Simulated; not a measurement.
## Coordination and ¹⁷O quadrupole coupling in Li₂Si₂O₅

Cell: a computed structure from the Materials Project (it need not be an observed phase), atoms as given.

Space group Ccc2 (No. 37); a = 5.7908, b = 14.6136, c = 4.7695 Å.

| site | Wyckoff | site symmetry | x | y | z |
| --- | --- | --- | --- | --- | --- |
| Li | 8d | 1 | 0.1513 | 0.0572 | 0.5945 |
| Si | 8d | 1 | 0.3443 | 0.1476 | 0.0946 |
| O9 | 8d | 1 | 0.8318 | 0.0709 | 0.4980 |
| O11 | 4c | ..2 | 0.7500 | 0.2500 | 0.5364 |
| O14 | 8d | 1 | 0.4053 | 0.8626 | 0.9311 |

One atom of each set is listed; the run and its k-mesh use a cell of 18 atoms with edges of 7.86, 7.86, 4.77 Å.

Computed with an electronic-structure code: DFT, r2SCAN, plane waves and PAW, scalar-relativistic, 500 eV cutoff, Γ-centred 5×5×5 k-points, Fermi–Dirac smearing 0.02 eV.

Q(¹⁷O) = -25.58 mb.

(1) Rank these O sites by |C_Q|, smallest first.
A. O9: 1 Si at 1.58 Å, 3 Li at 1.92–1.94 Å; also 1 Li at 2.85 Å
B. O14: 2 Si at 1.65 Å, 1 Li at 2.04 Å; also 1 Li at 3.25 Å
C. O11: 2 Si at 1.62 Å, angle 160°

Answers

(1) A (2.71 MHz, η = 0.15), B (4.82 MHz, η = 0.62), C (5.90 MHz, η = 0.12).

At O9 V_zz points along its shortest bond, to Si (within 2°). At O11 V_zz points along the line of its two bonds (within 1°). Like point charges on the first shell alone (each adding as 1/d³) would give the same order, so the shape of the shell goes a long way to explain it.

Timing: the run behind this (18 atoms in its input) took 1.7 min on one thread of Arm Neoverse V1. Launch command: `dft run input.yaml --threads 1 --pin off --max-ram 2560MiB --backend cpu --events-out ev --progress --plain --runs-dir out`. The host was shared, so the time is rough. The program was a development build.
